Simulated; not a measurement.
# SrGaGeH: relaxation and set-up runs, part 3 of 3

Aim: relax SrGaGeH, then run the references that a scan would need.

DFT PBE, scalar-relativistic, plane waves, PAW. Earlier steps stand in the parts before.

### Step 5. Zone-centre phonons by finite displacements

File input.yaml:

```yaml
crystal:
  lattice:
    - [4.2542886047, 0.0, 0.0]
    - [-2.1271443023, 3.6843220067, 0.0]
    - [0.0, 0.0, 5.0164647958]
  atoms:
    - { symbol: Sr, position: [0.0, 0.0, 1.24685e-05] }
    - { symbol: Ga, position: [0.6666666667, 0.3333333333, 0.5580959902] }
    - { symbol: Ge, position: [0.3333333333, 0.6666666667, 0.4366017222] }
    - { symbol: H, position: [0.6666666667, 0.3333333333, 0.9095898191] }
basis:
  ecutwfc: 520.0
kpoints:
  mp_grid: { grid: [9, 9, 8] }
hamiltonian:
  xc: pbe
scf:
  occupations: { method: gaussian, width: 0.03 }
output:
  eigenvalues: true
phonons:
  method: fd
  supercell: [1, 1, 1]
  amplitude: 0.02
  eigenvectors: true
  dielectric: false
```

Launch:

```sh
$ dft run input.yaml --threads 1 --pin off --max-ram 2048MiB --backend cpu --events-out ev --progress --plain --runs-dir out
```

The log of the run:

```text
Warning: RAYON_NUM_THREADS=1 ignored (pool sized by the plan → 1); use --threads N
Engine: dft, x86_64-unknown-linux-gnu
Pseudopotentials: kind: paw
Pseudopotential: Sr, paw, valence charge 10, recommended cutoff 420 eV (normal), Sr.paw
Pseudopotential: Ga, paw, valence charge 13, recommended cutoff 420 eV (normal), Ga.paw
Pseudopotential: Ge, paw, valence charge 14, recommended cutoff 420 eV (normal), Ge.paw
Pseudopotential: H, paw, valence charge 1, recommended cutoff 420 eV (normal), H.paw
Functional definition: PBE
  parameter kappa = 0.804
  parameter beta = 0.06672455060314922
  exchange = pbe_x(kappa = kappa, mu = beta*pi^2/3)
  correlation = pbe_c(beta = beta)
Crystal: 4 atoms, lattice volume = 78.629 Å³
Basis set: ecut = 520 eV, 2089 PW (Γ), exchange–correlation on 64×64×80 points (8 copies of the dense FFT grid, shifted against one another)
Bands: 23, of which v1, the nominal top of the filled ones, is band 19 counted from 1 (18 counted from 0)
Symmetry: 6 space group operations
k-points: 81 of 648 (time reversal used)
Non-local potential: Sr, projectors of the file, l = 0: 3, l = 1: 2, l = 2: 2
Non-local potential: Ga, projectors of the file, l = 0: 2, l = 1: 2, l = 2: 3, l = 3: 1
Non-local potential: Ge, projectors of the file, l = 0: 2, l = 1: 2, l = 2: 3, l = 3: 1
Non-local potential: H, projectors of the file, l = 0: 2, l = 1: 1
PAW form: soft (Blöchl's): semilocal exchange-correlation on the pseudo side does not see the compensation charge
PAW one-centre angular grid: Sr, 110 points (default); XC on 64 Gauss nodes
PAW one-centre angular grid: Ga, 590 points (default); XC on 64 Gauss nodes
PAW one-centre angular grid: Ge, 590 points (default); XC on 64 Gauss nodes
PAW one-centre angular grid: H, 110 points (default); XC on 64 Gauss nodes
Initial density: superposition of atomic densities (neutral atoms: chi_scale 0, normalization atom), corrected by the library's trained network
Initial wavefunctions: pseudopotential atomic-orbital guess
Functional: x = pbe(κ = 0.804, μ = 0.2195149727645171), c = pbe(β = 0.06672455060314922)
SCF iter   1: F=—  HF=-11640.031136 eV  |F-HF|=—  |Δ(HF+E_count)|=         —  Δρ=2.64e-3  dr2=6.34e-3  ethr=1.77e-3  ⟨swp⟩=7.5  Hψ=10058  notcnv=0
preconditioner: auto → Resta (q_TF=auto, 2.417 Å⁻¹)  ε∞=3.0  [insulator: Δε(μ)=0.388 eV  Ē_g=17.715 eV  σ=0.030 eV  W_gap=1.00  n_scr=20 (ndim 8)  ℏωp=25.1 eV  f_vac=0.000  D(μ)=0.00/eV (n_scr^D=0)  ε∞_Penn≈3.0]
SCF iter   2: F=—  HF=-11640.030711 eV  |F-HF|=—  |Δ(HF+E_count)|=   4.25e-4  Δρ=1.50e-3  dr2=2.12e-3  ethr=1.67e-5  ⟨swp⟩=2.0  Hψ=3753  notcnv=0
SCF iter   3: F=—  HF=-11640.030909 eV  |F-HF|=—  |Δ(HF+E_count)|=   1.98e-4  Δρ=7.98e-4  dr2=4.28e-4  ethr=5.58e-6  ⟨swp⟩=2.0  Hψ=3644  notcnv=0
SCF iter   4: F=—  HF=-11640.030506 eV  |F-HF|=—  |Δ(HF+E_count)|=   4.03e-4  Δρ=1.94e-4  dr2=5.40e-5  ethr=1.13e-6  ⟨swp⟩=2.0  Hψ=3295  notcnv=0
SCF iter   5: F=—  HF=-11640.030508 eV  |F-HF|=—  |Δ(HF+E_count)|=   2.43e-6  Δρ=7.53e-5  dr2=6.15e-6  ethr=1.42e-7  ⟨swp⟩=2.0  Hψ=3321  notcnv=0
SCF iter   6: F=—  HF=-11640.030509 eV  |F-HF|=—  |Δ(HF+E_count)|=   9.67e-7  Δρ=3.73e-5  dr2=1.12e-6  ethr=1.62e-8  ⟨swp⟩=2.0  Hψ=3321  notcnv=0
SCF iter   7: F=—  HF=-11640.030508 eV  |F-HF|=—  |Δ(HF+E_count)|=   8.41e-7  Δρ=1.14e-5  dr2=9.72e-8  ethr=2.95e-9  ⟨swp⟩=2.0  Hψ=3321  notcnv=0
SCF iter   8: F=—  HF=-11640.030508 eV  |F-HF|=—  |Δ(HF+E_count)|=   7.80e-8  Δρ=1.70e-6  dr2=2.49e-9  ethr=2.56e-10  ⟨swp⟩=3.0  Hψ=2856  notcnv=0
SCF iter   9: F=-11640.030508 eV  HF=-11640.030508 eV  |F-HF|=6.55e-11  |Δ(HF+E_count)|=   1.93e-9  Δρ=3.48e-7  dr2=1.12e-10  ethr=2.63e-12  ⟨swp⟩=5.0  Hψ=7229  notcnv=0
SCF 1 converged in 9 iterations: F = -11640.030508 eV  dr2 = 1.12e-10
Symmetry: 2 space group operations
k-points: 185 of 648 (time reversal used)
Initial density: handed on by an earlier stage of this run
Initial wavefunctions: those handed on with the density
iter 1 solved again at ethr=1.52e-6 eV; its pass at ethr=3.10e-3 eV (dr2=5.79e-4 eV) is discarded
[... 1 line left out ...]
preconditioner: auto → Resta (q_TF=auto, 2.417 Å⁻¹)  ε∞=3.0  [insulator: Δε(μ)=0.384 eV  Ē_g=17.730 eV  σ=0.030 eV  W_gap=1.00  n_scr=20 (ndim 8)  ℏωp=25.1 eV  f_vac=0.000  D(μ)=0.00/eV (n_scr^D=0)  ε∞_Penn≈3.0]
[... 7 lines left out ...]
SCF 2 converged in 8 iterations: F = -11640.029931 eV  dr2 = 2.00e-11
[... 2 lines left out ...]
preconditioner: auto → Resta (q_TF=auto, 2.417 Å⁻¹)  ε∞=3.0  [insulator: Δε(μ)=0.402 eV  Ē_g=17.731 eV  σ=0.030 eV  W_gap=1.00  n_scr=20 (ndim 8)  ℏωp=25.1 eV  f_vac=0.000  D(μ)=0.00/eV (n_scr^D=0)  ε∞_Penn≈3.0]
[... 4 lines left out ...]
SCF 3 converged in 5 iterations: F = -11640.029895 eV  dr2 = 4.70e-11
[... 2 lines left out ...]
preconditioner: auto → Resta (q_TF=auto, 2.417 Å⁻¹)  ε∞=3.0  [insulator: Δε(μ)=0.373 eV  Ē_g=17.736 eV  σ=0.030 eV  W_gap=1.00  n_scr=20 (ndim 8)  ℏωp=25.1 eV  f_vac=0.000  D(μ)=0.00/eV (n_scr^D=0)  ε∞_Penn≈3.0]
[... 7 lines left out ...]
SCF 4 converged in 8 iterations: F = -11640.029174 eV  dr2 = 3.14e-11
[... 2 lines left out ...]
preconditioner: auto → Resta (q_TF=auto, 2.417 Å⁻¹)  ε∞=3.0  [insulator: Δε(μ)=0.376 eV  Ē_g=17.724 eV  σ=0.030 eV  W_gap=1.00  n_scr=20 (ndim 8)  ℏωp=25.1 eV  f_vac=0.000  D(μ)=0.00/eV (n_scr^D=0)  ε∞_Penn≈3.0]
[... 5 lines left out ...]
SCF 5 converged in 6 iterations: F = -11640.029166 eV  dr2 = 3.25e-11
[... 2 lines left out ...]
preconditioner: auto → Resta (q_TF=auto, 2.417 Å⁻¹)  ε∞=3.0  [insulator: Δε(μ)=0.367 eV  Ē_g=17.729 eV  σ=0.030 eV  W_gap=1.00  n_scr=20 (ndim 8)  ℏωp=25.1 eV  f_vac=0.000  D(μ)=0.00/eV (n_scr^D=0)  ε∞_Penn≈3.0]
[... 7 lines left out ...]
SCF 6 converged in 8 iterations: F = -11640.029025 eV  dr2 = 5.92e-12
[... 2 lines left out ...]
preconditioner: auto → Resta (q_TF=auto, 2.417 Å⁻¹)  ε∞=3.0  [insulator: Δε(μ)=0.361 eV  Ē_g=17.733 eV  σ=0.030 eV  W_gap=1.00  n_scr=20 (ndim 8)  ℏωp=25.1 eV  f_vac=0.000  D(μ)=0.00/eV (n_scr^D=0)  ε∞_Penn≈3.0]
[... 4 lines left out ...]
SCF 7 converged in 5 iterations: F = -11640.028947 eV  dr2 = 9.39e-11
[... 2 lines left out ...]
preconditioner: auto → Resta (q_TF=auto, 2.417 Å⁻¹)  ε∞=3.0  [insulator: Δε(μ)=0.396 eV  Ē_g=17.725 eV  σ=0.030 eV  W_gap=1.00  n_scr=20 (ndim 8)  ℏωp=25.1 eV  f_vac=0.000  D(μ)=0.00/eV (n_scr^D=0)  ε∞_Penn≈3.0]
[... 3 lines left out ...]
SCF iter   5: F=—  HF=-11640.029851 eV  |F-HF|=—  |Δ(HF+E_count)|=   2.03e-7  Δρ=6.33e-6  dr2=2.41e-8  ethr=6.49e-10  ⟨swp⟩=2.0  Hψ=7585  notcnv=0
SCF iter   6: F=—  HF=-11640.029851 eV  |F-HF|=—  |Δ(HF+E_count)|=   1.37e-8  Δρ=2.49e-6  dr2=4.00e-9  ethr=6.35e-11  ⟨swp⟩=2.0  Hψ=7660  notcnv=0
SCF iter   7: F=—  HF=-11640.029851 eV  |F-HF|=—  |Δ(HF+E_count)|=   3.50e-9  Δρ=7.70e-7  dr2=3.61e-10  ethr=1.05e-11  ⟨swp⟩=2.0  Hψ=7585  notcnv=0
SCF iter   8: F=-11640.029851 eV  HF=-11640.029851 eV  |F-HF|=2.00e-11  |Δ(HF+E_count)|=  5.82e-11  Δρ=2.12e-7  dr2=3.72e-11  ethr=1.00e-12  ⟨swp⟩=5.0  Hψ=17945  notcnv=0
SCF 8 converged in 8 iterations: F = -11640.029851 eV  dr2 = 3.72e-11
iter 1 solved again at ethr=3.45e-9 eV; its pass at ethr=3.10e-3 eV (dr2=1.31e-6 eV) is discarded
SCF iter   1: F=—  HF=-11640.029970 eV  |F-HF|=—  |Δ(HF+E_count)|=         —  Δρ=8.09e-5  dr2=1.43e-6  ethr=3.45e-9  ⟨swp⟩=2.6  Hψ=21959  notcnv=0
preconditioner: auto → Resta (q_TF=auto, 2.417 Å⁻¹)  ε∞=3.0  [insulator: Δε(μ)=0.390 eV  Ē_g=17.732 eV  σ=0.030 eV  W_gap=1.00  n_scr=20 (ndim 8)  ℏωp=25.1 eV  f_vac=0.000  D(μ)=0.00/eV (n_scr^D=0)  ε∞_Penn≈3.0]
SCF iter   2: F=—  HF=-11640.029974 eV  |F-HF|=—  |Δ(HF+E_count)|=   4.14e-6  Δρ=4.12e-5  dr2=3.64e-7  ethr=3.45e-9  ⟨swp⟩=2.0  Hψ=4635  notcnv=0
SCF iter   3: F=—  HF=-11640.029974 eV  |F-HF|=—  |Δ(HF+E_count)|=   3.06e-7  Δρ=3.14e-6  dr2=5.59e-9  ethr=9.57e-10  ⟨swp⟩=2.0  Hψ=4883  notcnv=0
SCF iter   4: F=—  HF=-11640.029974 eV  |F-HF|=—  |Δ(HF+E_count)|=   2.19e-9  Δρ=8.49e-7  dr2=3.70e-10  ethr=1.47e-11  ⟨swp⟩=2.0  Hψ=7582  notcnv=0
SCF iter   5: F=-11640.029974 eV  HF=-11640.029974 eV  |F-HF|=1.46e-11  |Δ(HF+E_count)|=  3.38e-10  Δρ=4.02e-7  dr2=6.44e-11  ethr=1.00e-12  ⟨swp⟩=5.1  Hψ=17407  notcnv=0
SCF 9 converged in 5 iterations: F = -11640.029974 eV  dr2 = 6.44e-11
SCF converged after 9 iterations
Free energy (F): -11640.030508 eV
Harris-Foulkes:  -11640.030508 eV  (|F-HF|=6.55e-11)
Internal energy: -11640.030508 eV  (E = F + TS)
E sigma→0 (E₀):  -11640.030508 eV
Fermi energy:    8.605271 eV
--- Per-component energies (eV) ---
  E_band       = -284.949866
  E_kinetic    = 485.945126
  E_local      = -5348.202204  (includes V_loc(G=0)·N_el)
  E_nonlocal   = 1045.129599
  E_hartree    = 2296.799326
  E_xc         = -327.651101
  E_vxc        = -297.227315  (∫ρ·V_xc dr)
  E_paw        = -6702.963848  (= ΣΔE_a)
  E_vpaw       = -764.193998  (= ΣTr[D̂ρ^β])
  E_aug_tail   = -0.000289  (compensation charges beyond the density's cutoff)
  E_ewald      = -3089.087117
  E_smearing   = -0.000000  (= −TS)
  E_closure    = -0.000000  (closes the sum)
  Σ components = -11640.030508   (vs F -11640.030508, Δ=0.00e0)
--- Forces (eV/Å), atoms counted from 1 ---
  atom   1  Sr     0.00000000    -0.00000000     0.00112580
  atom   2  Ga    -0.00000000     0.00000000     0.00235147
  atom   3  Ge     0.00000000    -0.00000000     0.00172387
  atom   4  H      0.00000000    -0.00000000    -0.00519782
  max |Σ_I F_I| component: 3.32e-6 eV/Å
--- Band table (eV; the first three rows and the last of 81) ---
  k-point 0: bands = ["-26.9643", "-15.4608", "-15.4608", "-15.4041", "-15.4041", "-15.3915", "-9.0758", "-8.9074", "-8.9074", "-6.4642", "-6.3985", "-6.3985", "-6.3648", "-6.3648", "-1.9113", "3.5977", "6.6335", "7.8947", "7.8947", "9.1197", "11.8265", "11.8265", "12.5537"]
  k-point 1: bands = ["-26.9642", "-15.4608", "-15.4608", "-15.4041", "-15.4041", "-15.3914", "-9.0842", "-8.9070", "-8.9070", "-6.4634", "-6.3987", "-6.3987", "-6.3647", "-6.3647", "-1.8441", "3.3390", "6.8749", "7.9515", "7.9515", "9.1812", "11.4141", "11.4141", "12.4576"]
  k-point 2: bands = ["-26.9639", "-15.4608", "-15.4608", "-15.4042", "-15.4042", "-15.3913", "-9.1044", "-8.9062", "-8.9062", "-6.4613", "-6.3992", "-6.3992", "-6.3645", "-6.3645", "-1.6687", "2.7981", "7.3997", "8.1053", "8.1053", "9.2648", "10.8608", "10.8608", "11.9119"]
  k-point 80: bands = ["-26.9503", "-15.4599", "-15.4597", "-15.4054", "-15.4045", "-15.3887", "-9.0702", "-9.0635", "-9.0387", "-6.4324", "-6.4152", "-6.3898", "-6.3639", "-6.3562", "0.5073", "1.3719", "4.3220", "5.3984", "7.0968", "10.7479", "12.3052", "12.6202", "13.3361"]
--- Phonons: 8 displaced members + reference (amplitude 0.02 Å, Σ member SCF iterations 53) ---
  symmetry images taken by strict's conditions (phonons.symmetry_images: auto; settled by no image being taken that strict refuses)
  ASR residual: 1.334e-4 → 0.000e0 eV/Å²; symmetrization residual: 1.517e-4 eV/Å²
  largest component of a force at the reference: 5.2e-3 eV/Å
  ASR residual per site (eV/Å²): 1.33e-4 1.15e-4 1.17e-4 1.30e-4
  Γ frequencies (cm⁻¹): 0.00 0.00 0.00 108.81 108.81 117.65 154.04 237.42 237.42 784.69 784.69 1094.78
  density of states and harmonic sums: on the 17×17×12 q-mesh, interpolated from the force constants of a 1×1×1 supercell (no non-analytic term)
  largest difference from the sums on the solved wave vectors: F 5.59e-1 eV, S 8.17e-4 and C_V 2.58e-4 eV/K
  zero-point energy: 0.238540 eV/cell   skipped modes (ω ≤ 0): 3   left out of the sums: 7.21e-5 of the cell's modes: C_V's classical limit lies that fraction below 3 k_B per atom; for a crystal, a wire or a layer, F and S can be off by more, and a phonons.interpolated_qmesh denser along its periods is the remedy for the sampling
```

It took 11 min on 1 thread of Intel Xeon at 2.50GHz (Skylake/Cascade Lake), shared host.


### Step 6. Results

The summary covers parts 1 to 3. Changes of volume or cell count from the first structure of part 1.

```
            quantity                                                                       value
        relaxed cell  a = 4.254 Å, b = 4.254 Å, c = 5.016 Å, α = 90.00°, β = 90.00°, γ = 120.00°
space group (0.01 Å)                                                              P3m1 (No. 156)
              volume                                                               19.66 Å³/atom
     gap on the mesh                                                                     0.39 eV
```

In words: Relaxation raised the volume by 2.5 %. PBE usually gives cells somewhat too large.

The gaps are Kohn-Sham values of a semilocal functional, not quasiparticle or optical gaps. Such gaps usually fall short of the measured ones.
